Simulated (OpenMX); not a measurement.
# Ta (Im-3m) in OpenMX: further runs

One crystal, Ta, is run at these levels: PBE, LDA; tasks: band structure, single point, equation of state.

Program: OpenMX 3.8.5. These are calculated values, not measurements. Logs are shortened: lines on timing, memory, paths and dates and some standing lists are left out, and cuts for length are marked.

**The experiment to reproduce.**

From “Pressure effects on the electronic structure and superconductivity of (TaNb)0.67(HfZrTi)0.33 high entropy alloy”, 2019, arxiv:1910.08312, for a bulk crystal of Ta: bulk modulus 194 GPa.

How close the calculation comes is told below.

## 1. Starting point

Symmetry: Im-3m, No. 229, cubic system. Conventional cell: a = 3.303 Å, b = 3.303 Å, c = 3.303 Å, α = 90.00°, β = 90.00°, γ = 90.00°. Ta (site symmetry m-3m) has 8 Ta at 2.86 Å as nearest neighbours.

## 2. Band structure, PBE

Ta.dat reads:

```
System.CurrrentDirectory             ./
System.Name                          Ta
DATA.PATH                            ./DFT_DATA13
level.of.stdout                      1
level.of.fileout                     1
Species.Number                       1
<Definition.of.Atomic.Species
  Ta  Ta7.0-s3p2d2f1         Ta_PBE13
Definition.of.Atomic.Species>

Atoms.Number                         1
Atoms.SpeciesAndCoordinates.Unit     FRAC
<Atoms.SpeciesAndCoordinates
    1  Ta    0.0000000000    0.0000000000    0.0000000000   6.500  6.500
Atoms.SpeciesAndCoordinates>

Atoms.UnitVectors.Unit               Ang
<Atoms.UnitVectors
    -1.6512800000    1.6512800000    1.6512800000
     1.6512800000   -1.6512800000    1.6512800000
     1.6512800000    1.6512800000   -1.6512800000
Atoms.UnitVectors>

scf.XcType                           GGA-PBE
scf.SpinPolarization                 off
scf.ElectronicTemperature            580.226
scf.energycutoff                     400.0
scf.maxIter                          100
scf.EigenvalueSolver                 band
scf.Kgrid                            9 9 9
scf.Mixing.Type                      rmm-diisk
scf.Init.Mixing.Weight               0.05
scf.Min.Mixing.Weight                0.001
scf.Max.Mixing.Weight                0.3
scf.Mixing.History                   25
scf.Mixing.StartPulay                8
scf.criterion                        1.0e-8
scf.stress.tensor                    on
MD.Type                              nomd
Band.dispersion                      on
Band.Nkpath                          6
<Band.kpath
   13   0.000000  0.000000  0.000000    0.500000 -0.500000  0.500000  G H
    9   0.500000 -0.500000  0.500000    0.000000  0.000000  0.500000  H N
    9   0.000000  0.000000  0.500000    0.000000  0.000000  0.000000  N G
   11   0.000000  0.000000  0.000000    0.250000  0.250000  0.250000  G P
   11   0.250000  0.250000  0.250000    0.500000 -0.500000  0.500000  P H
    6   0.250000  0.250000  0.250000    0.000000  0.000000  0.500000  P N
Band.kpath>
```

Potentials or basis: OpenMX 2013 PBE set, Ta7.0-s3p2d2f1, grid cutoff 400 Ry.

The run is started by

```console
$ openmx Ta.dat -nt 1 > Ta.std
```

Ta.out:

```text
Required cutoff energy (Ryd) for 3D-grids = 400.0000
      Used cutoff energy (Ryd) for 3D-grids = 397.3257, 397.3257, 397.3257
  Num. of grids of a-, b-, and c-axes = 28, 28, 28

  Num.Grid1.    28
  Num.Grid2.    28
  Num.Grid3.    28

  Cell_Volume =    121.539840243511 (Bohr^3)
  GridVol     =      0.005536618087 (Bohr^3)
  Cell vectors (bohr) of the grid cell (gtv)
    gtv_a = -0.111445240372,  0.111445240372,  0.111445240372
    gtv_b =  0.111445240372, -0.111445240372,  0.111445240372
    gtv_c =  0.111445240372,  0.111445240372, -0.111445240372
    |gtv_a| =  0.193028818586
    |gtv_b| =  0.193028818586
    |gtv_c| =  0.193028818586

***********************************************************

***********************************************************
                  SCF history at MD= 1
***********************************************************

   SCF=   1  NormRD=  1.000000000000  Uele= -15.678673823343
   SCF=   2  NormRD=  0.414969478398  Uele= -15.696406325111
   SCF=   3  NormRD=  0.386418419528  Uele= -15.715028072049
   SCF=   4  NormRD=  0.254871520372  Uele= -15.799605273934
   SCF=   5  NormRD=  0.170265495827  Uele= -15.848565097577
   SCF=   6  NormRD=  0.115307340920  Uele= -15.876683841978
   SCF=   7  NormRD=  0.079006987538  Uele= -15.892778676200
   SCF=   8  NormRD=  0.054620199437  Uele= -15.901985337612
   SCF=   9  NormRD=  0.002486601738  Uele= -15.915046092607
   SCF=  10  NormRD=  0.000184000111  Uele= -15.914489336368
   SCF=  11  NormRD=  0.000007810477  Uele= -15.914489512397
   SCF=  12  NormRD=  0.000001743995  Uele= -15.914487261850
   SCF=  13  NormRD=  0.000000047774  Uele= -15.914486731970
   SCF=  14  NormRD=  0.000000003579  Uele= -15.914486758677
   SCF=  15  NormRD=  0.000000000407  Uele= -15.914486760354

***********************************************************
        Total energy (Hartree) at MD = 1
***********************************************************

  Uele.        -15.914486760354

  Ukin.         17.949213873062
  UH0.        -959.362653118936
  UH1.           0.005035732918
  Una.         -26.268591327132
  Unl.           3.089868800571
  Uxc0.         -9.497501201290
  Uxc1.         -9.497501201290
  Ucore.       914.728871845809
  Uhub.          0.000000000000
  Ucs.           0.000000000000
  Uzs.           0.000000000000
  Uzo.           0.000000000000
  Uef.           0.000000000000
  UvdW           0.000000000000
  Utot.        -68.853256596288

  Note:
[... 19 lines left out ...]
  (see also PRB 72, 045121(2005) for the energy contributions)

  Chemical potential (Hartree)      -0.237267862411

***********************************************************
           Eigenvalues (Hartree) of SCF KS-eq.
***********************************************************

   Chemical Potential (Hatree) =  -0.23726786241062
   Number of States            =  13.00000000000003
   Eigenvalues
              Up-spin           Down-spin

   kloop=0
   k1=  -0.44444 k2=  -0.44445 k3=  -0.44444

    1   -2.68553156244431  -2.68553156244431
    2   -1.50489840993954  -1.50489840993954
    3   -1.50489827608208  -1.50489827608208
    4   -1.49819231323280  -1.49819231323280
    5   -0.35865049147897  -0.35865049147897
    6   -0.35865034547074  -0.35865034547074
    7   -0.13547588768281  -0.13547588768281
    8   -0.03167695011047  -0.03167695011047
    9   -0.03167484821286  -0.03167484821286
   10    0.13050073494517   0.13050073494517
   11    0.13050356669483   0.13050356669483
   12    0.13181411326224   0.13181411326224
   13    0.59207268283273   0.59207268283273
   [... 13 higher levels ...]

   kloop=1
   k1=  -0.44444 k2=  -0.44445 k3=  -0.33333

    1   -2.68678210977445  -2.68678210977445
    2   -1.50821494600150  -1.50821494600150
    3   -1.50089348901102  -1.50089348901102
    4   -1.48955179325865  -1.48955179325865
    5   -0.33760520040977  -0.33760520040977
    6   -0.32030322752533  -0.32030322752533
    7   -0.22732451535087  -0.22732451535087
    8   -0.11414600651156  -0.11414600651156
    9   -0.02158412098268  -0.02158412098268
   10    0.11777791612006   0.11777791612006
   11    0.14134593525564   0.14134593525564
   12    0.23564515541662   0.23564515541662
   13    0.47472386602800   0.47472386602800
   [... 13 higher levels ...]

   [... 362 further k-points ...]

   kloop=364
   k1=   0.00000 k2=  -0.00000 k3=   0.00000

    1   -2.69227094809014  -2.69227094809014
    2   -1.47565339180656  -1.47565339180656
    3   -1.47565335200787  -1.47565335200787
    4   -1.47550681785448  -1.47550681785448
    5   -0.52616998257322  -0.52616998257322
    6   -0.20974389630929  -0.20974389630929
    7   -0.20839537017129  -0.20839537017129
    8   -0.20839530433284  -0.20839530433284
    9   -0.08724703430992  -0.08724703430992
   10   -0.08724702168224  -0.08724702168224
   11    0.27210305208907   0.27210305208907
   12    0.27219603327487   0.27219603327487
   13    0.27219608092249   0.27219608092249
   [... 13 higher levels ...]

***********************************************************
                   Mulliken populations
***********************************************************

  Total spin moment (muB)   0.000000000

                    Up spin      Down spin     Sum           Diff
      1   Ta      6.500000000  6.500000000  13.000000000   0.000000000

 Sum of MulP: up   =     6.50000 down          =     6.50000
              total=    13.00000 ideal(neutral)=    13.00000

  Decomposed Mulliken populations

    1   Ta          Up spin      Down spin     Sum           Diff
            multiple
  s           0    1.003502639  1.003502639   2.007005278   0.000000000
   sum over m      1.003502639  1.003502639   2.007005278   0.000000000
  s           1    0.379793648  0.379793648   0.759587296   0.000000000
   sum over m      0.379793648  0.379793648   0.759587296   0.000000000
  s           2   -0.009825566 -0.009825566  -0.019651132   0.000000000
   sum over m     -0.009825566 -0.009825566  -0.019651132   0.000000000
   sum over m+mul  1.373470721  1.373470721   2.746941442   0.000000000
  px          0    0.995849265  0.995849265   1.991698531   0.000000000
  py          0    0.995849265  0.995849265   1.991698530   0.000000000
  pz          0    0.995849265  0.995849265   1.991698530   0.000000000
   sum over m      2.987547795  2.987547795   5.975095591   0.000000000
  px          1    0.117641905  0.117641905   0.235283810   0.000000000
  py          1    0.117641925  0.117641925   0.235283850   0.000000000
  pz          1    0.117641808  0.117641808   0.235283615   0.000000000
   sum over m      0.352925638  0.352925638   0.705851276   0.000000000
   sum over m+mul  3.340473433  3.340473433   6.680946867   0.000000000
  d3z^2-r^2   0    0.317831231  0.317831231   0.635662462   0.000000000
  dx^2-y^2    0    0.317831273  0.317831273   0.635662546   0.000000000
  dxy         0    0.370370413  0.370370413   0.740740826   0.000000000
  dxz         0    0.370370548  0.370370548   0.740741096   0.000000000
  dyz         0    0.370370472  0.370370472   0.740740945   0.000000000
   sum over m      1.746773938  1.746773938   3.493547875   0.000000000
  d3z^2-r^2   1   -0.023111025 -0.023111025  -0.046222049   0.000000000
  dx^2-y^2    1   -0.023111131 -0.023111131  -0.046222262   0.000000000
  dxy         1   -0.016155650 -0.016155650  -0.032311301   0.000000000
  dxz         1   -0.016155675 -0.016155675  -0.032311351   0.000000000
  dyz         1   -0.016155670 -0.016155670  -0.032311341   0.000000000
   sum over m     -0.094689152 -0.094689152  -0.189378304   0.000000000
   sum over m+mul  1.652084786  1.652084786   3.304169571   0.000000000
  f5z^2-3r^2  0    0.010880976  0.010880976   0.021761953   0.000000000
  f5xz^2-xr^2 0    0.023556948  0.023556948   0.047113895   0.000000000
  f5yz^2-yr^2 0    0.023556937  0.023556937   0.047113874   0.000000000
  fzx^2-zy^2  0    0.031162524  0.031162524   0.062325049   0.000000000
  fxyz        0    0.007840554  0.007840554   0.015681109   0.000000000
  fx^3-3*xy^2 0    0.018486567  0.018486567   0.036973135   0.000000000
  f3yx^2-y^3  0    0.018486553  0.018486553   0.036973106   0.000000000
   sum over m      0.133971060  0.133971060   0.267942120   0.000000000
   sum over m+mul  0.133971060  0.133971060   0.267942120   0.000000000

***********************************************************
       xyz-coordinates (Ang) and forces (Hartree/Bohr)
***********************************************************

<coordinates.forces
  1
    1    Ta     0.00000   0.00000   0.00000  -0.000000000000 -0.000000000000  0.000000000000
coordinates.forces>

***********************************************************
       Fractional coordinates of the final structure
***********************************************************

     1     Ta     0.00000000000000   0.00000000000000   0.00000000000000
```

Run time: 72 s. Hardware: 1 thread of Arm Neoverse V1, shared host; peak memory 0.55 GiB.

Results:

```yaml
Free_energy: -1873.6114 eV
Pressure: 3.6 GPa
Band_gap_along_the_path: none (metal or under the smearing width)
```

Levels at the corners of the path, in eV from the Fermi level:
```tsv
point	band 4	band 5	band 6	band 7	band 8	band 9
Γ	-33.69	-7.86	0.75	0.79	0.79	4.08
H	-34.49	-3.81	-3.81	6.90	6.94	6.94
N	-33.70	-4.36	-1.50	1.38	3.96	4.98
Γ	-33.69	-7.86	0.75	0.79	0.79	4.08
P	-34.25	-1.30	-1.28	-1.28	5.12	5.12
H|P	-34.49	-3.81	-3.81	6.90	6.94	6.94
N	-33.70	-4.36	-1.50	1.38	3.96	4.98
```

Caveat: spin-orbit coupling is left out, which moves the levels of the heavy elements; the basis of atomic orbitals isn't converged, which shifts pressures, moduli and gaps.

## 3. Band structure, LDA

Ta.dat, as its differences from that of step 2:

```diff
@@ -7,3 +7,3 @@
 <Definition.of.Atomic.Species
-  Ta  Ta7.0-s3p2d2f1         Ta_PBE13
+  Ta  Ta7.0-s3p2d2f1         Ta_CA13
 Definition.of.Atomic.Species>
@@ -23,3 +23,3 @@
 
-scf.XcType                           GGA-PBE
+scf.XcType                           LDA
 scf.SpinPolarization                 off
```

Potentials or basis: OpenMX 2013 LDA set, Ta7.0-s3p2d2f1, grid cutoff 400 Ry.

The run is started by

```console
$ openmx Ta.dat -nt 1 > Ta.std
```

Ta.out:

```text
Required cutoff energy (Ryd) for 3D-grids = 400.0000
      Used cutoff energy (Ryd) for 3D-grids = 397.3257, 397.3257, 397.3257
  Num. of grids of a-, b-, and c-axes = 28, 28, 28

  Num.Grid1.    28
  Num.Grid2.    28
  Num.Grid3.    28

  Cell_Volume =    121.539840243511 (Bohr^3)
  GridVol     =      0.005536618087 (Bohr^3)
  Cell vectors (bohr) of the grid cell (gtv)
    gtv_a = -0.111445240372,  0.111445240372,  0.111445240372
    gtv_b =  0.111445240372, -0.111445240372,  0.111445240372
    gtv_c =  0.111445240372,  0.111445240372, -0.111445240372
    |gtv_a| =  0.193028818586
    |gtv_b| =  0.193028818586
    |gtv_c| =  0.193028818586

***********************************************************

***********************************************************
                  SCF history at MD= 1
***********************************************************

   SCF=   1  NormRD=  1.000000000000  Uele= -15.870000819948
   SCF=   2  NormRD=  0.393258354789  Uele= -15.886569626712
   SCF=   3  NormRD=  0.365814508546  Uele= -15.903562995913
   SCF=   4  NormRD=  0.237894748680  Uele= -15.982366908585
   SCF=   5  NormRD=  0.157783781555  Uele= -16.026836009032
   SCF=   6  NormRD=  0.106409166915  Uele= -16.051861429818
[... 143 lines left out ...]
  px          0    0.995059341  0.995059341   1.990118681   0.000000000
  py          0    0.995059342  0.995059342   1.990118684   0.000000000
  pz          0    0.995059341  0.995059341   1.990118681   0.000000000
   sum over m      2.985178023  2.985178023   5.970356046   0.000000000
  px          1    0.108080410  0.108080410   0.216160820   0.000000000
  py          1    0.108080506  0.108080506   0.216161011   0.000000000
  pz          1    0.108080317  0.108080317   0.216160634   0.000000000
   sum over m      0.324241233  0.324241233   0.648482466   0.000000000
   sum over m+mul  3.309419256  3.309419256   6.618838512   0.000000000
  d3z^2-r^2   0    0.318987034  0.318987034   0.637974068   0.000000000
  dx^2-y^2    0    0.318987057  0.318987057   0.637974114   0.000000000
  dxy         0    0.378584248  0.378584248   0.757168497   0.000000000
  dxz         0    0.378584409  0.378584409   0.757168817   0.000000000
  dyz         0    0.378584291  0.378584291   0.757168582   0.000000000
   sum over m      1.773727039  1.773727039   3.547454079   0.000000000
  d3z^2-r^2   1   -0.020122701 -0.020122701  -0.040245401   0.000000000
  dx^2-y^2    1   -0.020122805 -0.020122805  -0.040245609   0.000000000
  dxy         1   -0.013993670 -0.013993670  -0.027987341   0.000000000
  dxz         1   -0.013993695 -0.013993695  -0.027987390   0.000000000
  dyz         1   -0.013993689 -0.013993689  -0.027987379   0.000000000
   sum over m     -0.082226560 -0.082226560  -0.164453119   0.000000000
   sum over m+mul  1.691500480  1.691500480   3.383000959   0.000000000
  f5z^2-3r^2  0    0.010096073  0.010096073   0.020192146   0.000000000
  f5xz^2-xr^2 0    0.022007162  0.022007162   0.044014325   0.000000000
  f5yz^2-yr^2 0    0.022007165  0.022007165   0.044014330   0.000000000
  fzx^2-zy^2  0    0.029153815  0.029153815   0.058307631   0.000000000
  fxyz        0    0.008269824  0.008269824   0.016539648   0.000000000
  fx^3-3*xy^2 0    0.017242737  0.017242737   0.034485473   0.000000000
  f3yx^2-y^3  0    0.017242726  0.017242726   0.034485452   0.000000000
   sum over m      0.126019503  0.126019503   0.252039006   0.000000000
   sum over m+mul  0.126019503  0.126019503   0.252039006   0.000000000

***********************************************************
       xyz-coordinates (Ang) and forces (Hartree/Bohr)
***********************************************************

<coordinates.forces
  1
    1    Ta     0.00000   0.00000   0.00000  -0.000000000000  0.000000000000 -0.000000000000
coordinates.forces>

***********************************************************
       Fractional coordinates of the final structure
***********************************************************

     1     Ta     0.00000000000000   0.00000000000000   0.00000000000000
```

Run time: 69 s. Hardware: 1 thread of Arm Neoverse V1, shared host; peak memory 0.55 GiB.

What came out:

```
Free energy             : -1872.1025 eV
Pressure                : -9.9 GPa
Band gap along the path : none (metal or under the smearing width)
```

Levels at the corners of the path, in eV from the Fermi level:
| point | band 3 | band 4 | band 5 | band 6 | band 7 | band 8 | band 9 | band 10 |
| --- | --- | --- | --- | --- | --- | --- | --- | --- |
| Γ | -33.67 | -33.67 | -7.85 | 0.70 | 0.70 | 0.70 | 4.03 | 4.03 |
| H | -34.47 | -34.47 | -3.80 | -3.80 | 6.88 | 6.88 | 6.88 | 8.31 |
| N | -34.04 | -33.68 | -4.37 | -1.56 | 1.50 | 3.90 | 4.91 | 7.82 |
| Γ | -33.67 | -33.67 | -7.85 | 0.70 | 0.70 | 0.70 | 4.03 | 4.03 |
| P | -34.23 | -34.23 | -1.28 | -1.28 | -1.28 | 5.05 | 5.05 | 6.96 |
| H|P | -34.47 | -34.47 | -3.80 | -3.80 | 6.88 | 6.88 | 6.88 | 8.31 |
| N | -34.04 | -33.68 | -4.37 | -1.56 | 1.50 | 3.90 | 4.91 | 7.82 |

Caveat: spin-orbit coupling is left out, which moves the levels of the heavy elements; the basis of atomic orbitals isn't converged, which shifts pressures, moduli and gaps.

[end of part 1 of 2]
